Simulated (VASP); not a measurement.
A run of VASP 6.6.1 is set up as follows.

The input INCAR:

```
SYSTEM = SiC
PREC = Accurate ; ENCUT = 600
EDIFF = 1E-6 ; ISMEAR = -1
SIGMA = 0.05 ; LREAL = .FALSE.
LASPH = .TRUE. ; NELM = 60
ALGO = Normal ; ISIF = 3
LWAVE = .FALSE. ; LCHARG = .FALSE.
GGA = 91 ; IBRION = 2
NSW = 60 ; EDIFFG = -0.01
```

The input KPOINTS:

```
regular mesh
0
G
  10 10 10
  0 0 0
```

Contents of POSCAR:

```
SiC
1.0
    0.0000000000      2.1790000000      2.1790000000
    2.1790000000      0.0000000000      2.1790000000
    2.1790000000      2.1790000000      0.0000000000
Si C
1 1
Direct
    0.0000000000      0.0000000000      0.0000000000
    0.7500000000      0.7500000000      0.7500000000
```

Potentials or basis: VASP PAW PBE potentials, release 64 (Si, C).

Command:

```console
$ cat potpaw_PBE.64/Si/POTCAR potpaw_PBE.64/C/POTCAR > POTCAR
$ mpirun -np 1 vasp_std > vasp.out
```

Question: Predict the relaxed cell.

Answer: a = 3.097 Å, b = 3.097 Å, c = 3.097 Å, α = 60.00°, β = 60.00°, γ = 60.00°.

Question: What does it give for the band gap on the k mesh?

Answer: 1.41 eV, indirect (least direct gap 4.56 eV).

Question: Estimate the space group after relaxing (to 0.05 Å).

Answer: F-43m (No. 216).

Question: Estimate the relaxed volume.

Answer: 10.50 Å³/atom.

Final structure:
```cif
data_structure
_symmetry_space_group_name_H-M 'P 1'
_symmetry_Int_Tables_number 1
_cell_length_a 3.0968
_cell_length_b 3.0968
_cell_length_c 3.0968
_cell_angle_alpha 60.000
_cell_angle_beta 60.000
_cell_angle_gamma 60.000
_cell_volume 21.00
loop_
_atom_site_label
_atom_site_type_symbol
_atom_site_fract_x
_atom_site_fract_y
_atom_site_fract_z
_atom_site_occupancy
Si1 Si 0.00000 0.00000 0.00000 1
C1 C 0.75000 0.75000 0.75000 1
```

Caveat: the PAW data sets were made with another functional, which shifts forces and pressure a little. As with any semilocal functional, this PW91 gap is likely too small.

Time and hardware: the PW91 cell relaxation behind this (2 atoms in its input) took 12 s of wall time on one MPI rank of Intel Xeon 6975P-C (Granite Rapids). The host was shared with other jobs.
